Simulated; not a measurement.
## Cd2SeS: the effect of functional

Crystal: Cd2SeS.

```
Cd Se S
1.0
     4.26881    0.00000    0.00000
    -2.13440    3.69690    0.00000
     0.00000    0.00000    6.96084
Cd Se S
2 1 1
Direct
  0.33333 0.66667 0.00964
  0.00000 0.00000 0.49023
  0.33333 0.66667 0.62575
  0.00000 0.00000 0.12238
```

The cell comes from a database or a generator and needn't be the stable form of this composition.

The cell isn't the ideal one: volume scaled by 0.98.

Alike in all runs:

| Quantity | Value |
| --- | --- |
| Program | unnamed code |
| Task | single point |
| Potentials or basis | all-electron LAPW, scalar-relativistic |
| Cutoff | 250 eV (chosen from the basis error) |
| Basis error allowed | 0.002 eV/atom |
| k mesh | 7 × 7 × 4 |
| Occupations | fermi-dirac, width 0.05 eV |
| Spin | no spin polarisation |

One run gave: gap on the mesh 1.20 eV; pressure -0.7 GPa; largest force 0.03 eV/Å. Which functional did it use?
A. r2SCAN
B. PBEsol
C. LDA

A.

| functional | gap on the mesh (eV) | pressure (GPa) | largest force (eV/Å) |
| --- | --- | --- | --- |
| LDA | 0.46 | -4.0 | 0.03 |
| PBEsol | 0.60 | -2.0 | 0.04 |
| r2SCAN | 1.20 | -0.7 | 0.03 |

Runs at the PBE level aren't shown here.

Wall time of the runs with 4 atoms in the input: PBEsol single point, 57 s; r2SCAN single point, 59 s; LDA single point, 60 s. They ran on 2 threads of Intel Xeon at 2.5 GHz (Skylake/Cascade Lake). This isn't a like-for-like benchmark. The hosts were shared, so the times are rough. The program was a development build.
